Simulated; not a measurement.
# YbAl3 (Pm-3m): equation of state

One table from this session's results is given with a row withheld; the runs are named, their logs left out.

Method: DFT PBE+U (U_eff = 6 eV on Yb 4f), scalar-relativistic, plane waves, PAW.

These runs use a low cutoff (300 eV) and a coarse mesh on purpose, to show what cheap settings give: their numbers aren't properties of the material.

## The structure to begin with

It takes space group Pm-3m (No. 221, cubic). Conventional cell: a = 4.249 Å, b = 4.249 Å, c = 4.249 Å, α = 90.00°, β = 90.00°, γ = 90.00°. Yb (site symmetry m-3m) has 12 Al at 3.00 Å as nearest neighbours. Al (site symmetry 4/mmm) is surrounded by 4 Yb at 3.00 Å and 8 Al at 3.00 Å.

As a file:

```cif
data_structure
_symmetry_space_group_name_H-M 'Pm-3m'
_symmetry_Int_Tables_number 221
_cell_length_a 4.2490
_cell_length_b 4.2490
_cell_length_c 4.2490
_cell_angle_alpha 90.000
_cell_angle_beta 90.000
_cell_angle_gamma 90.000
_cell_volume 76.71
loop_
_atom_site_label
_atom_site_type_symbol
_atom_site_symmetry_multiplicity
_atom_site_Wyckoff_symbol
_atom_site_fract_x
_atom_site_fract_y
_atom_site_fract_z
_atom_site_occupancy
Yb1 Yb 1 a 0.00000 0.00000 0.00000 1
Al1 Al 3 c 0.00000 0.50000 0.50000 1
```

An earlier run at PBE+U (U_eff = 6 eV on Yb 4f) left this cell at 19.178 Å³/atom and 0.00 GPa (4×4×4 mesh).

Volume factors to run: 0.980, 1.020, 0.960, 1.040.

Set-up of the first run:

input.yaml

```yaml
crystal:
  lattice:
    - [4.2204692667, 0.0, 0.0]
    - [0.0, 4.2204692667, 0.0]
    - [0.0, 0.0, 4.2204692667]
  atoms:
    - { symbol: Yb, position: [0.0, 0.0, 0.0] }
    - { symbol: Al, position: [0.0, 0.5, 0.5] }
    - { symbol: Al, position: [0.5, 0.5, 0.0] }
    - { symbol: Al, position: [0.5, 0.0, 0.5] }
basis:
  ecutwfc: 300
  ecutrho_ratio: 4
kpoints:
  mp_grid: { grid: [4, 4, 4] }
hamiltonian:
  xc: pbe
  hubbard: { sites: [{ species: Yb, l: f, u_eff: 6.0 }] }
scf:
  occupations: { method: gaussian, width: 0.05 }
output:
  forces: true
  stress: true
  eigenvalues: true
  populations: true
  hubbard: { sites: [{ species: Yb, l: f }] }
```

On the command line:

```bash
dft run input.yaml --threads 1 --pin off --max-ram 2560MiB --backend cpu --events-out ev --progress --plain --runs-dir out
```

Steps of the session up to this table: At 0.980 of the relaxed volume; Volume × 1.020; Volume × 0.960; Volume × 1.040.

One table of the session follows, with a row left open; its other results are not shown here.

It belongs to the step «The fit». 

| volume (Å³/atom) | energy (meV/atom) | pressure (GPa) |
| --- | --- | --- |
| 18.411 | 7.14 | 3.16 |
| 18.794 | 1.58 | 1.50 |
| 19.178 | 0.00 | 0.00 |
| 19.561 | ? | ? |
| 19.945 | 5.12 | -2.29 |

**Question.** Estimate the row for volume (Å³/atom) = 19.561.

Worked estimate for «energy (meV/atom)». A straight line through the neighbours (19.178, 0.00) and (19.945, 5.12) gives 0.00 + (5.12 − 0.00) × (19.561 − 19.178) / (19.945 − 19.178) = 2.56; a parabola fitted to 3 rows on both sides gives 1.18.

**Answer.** energy (meV/atom): 2.15; pressure (GPa): -1.22. In «energy (meV/atom)» the line misses by +0.41 and the parabola by -0.97.

To keep in mind: Warnings in the runs' records: filled band counts differ across k points, cutoff below recommended.

Run times: 5 of the runs behind this (inputs of 4 atoms) took 2.7 to 29 s of wall time each (median 2.7 s), on one thread of Intel Xeon Platinum 8259CL (Skylake/Cascade Lake). The hosts were shared, and the program was a development build.
